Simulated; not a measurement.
Input and command of a plane-wave DFT calculation:

```yaml
crystal:
  lattice:
    - [4.86, 0.0, 0.0]
    - [0.0, 4.86, 0.0]
    - [0.0, 0.0, 2.77]
  atoms:
    - { symbol: W, position: [0.0, 0.0, 0.0] }
    - { symbol: W, position: [0.5, 0.5, 0.5] }
    - { symbol: O, position: [0.3, 0.3, 0.0] }
    - { symbol: O, position: [0.2, 0.8, 0.5] }
    - { symbol: O, position: [0.7, 0.7, 0.0] }
    - { symbol: O, position: [0.8, 0.2, 0.5] }
basis:
  ecutwfc: 350
kpoints:
  mp_grid: { grid: [8, 8, 12] }
hamiltonian:
  xc: pbe
scf:
  occupations: { method: gaussian, width: 0.1 }
output:
  forces: true
  stress: true
  eigenvalues: true
relax:
  adjacent_minimum: "off"
  f_tol: 0.01
  max_steps: 60
  cell: { stress_tol: 0.05 }
```

```bash
dft run input.yaml --threads 1 --pin off --max-ram 2560MiB --backend cpu --events-out ev --progress --plain --runs-dir out
```

Processor: Intel(R) Xeon(R) Platinum 8259CL CPU @ 2.50GHz (Skylake/Cascade Lake), 1 thread, on a host shared with other jobs.

**Question.** How long does it run, and how much memory does it take?

**Answer.** About 110 s on 1 thread of Intel(R) Xeon(R) Platinum 8259CL CPU @ 2.50GHz (Skylake/Cascade Lake) (shared host), peak memory 0.49 GiB. It solves 32 bands at 105 k points (the mesh reduced by the symmetry that the task leaves, which can be less than the crystal's) with about 1009 plane waves (on the last cell), in 54 SCF iterations over 12 ionic steps.
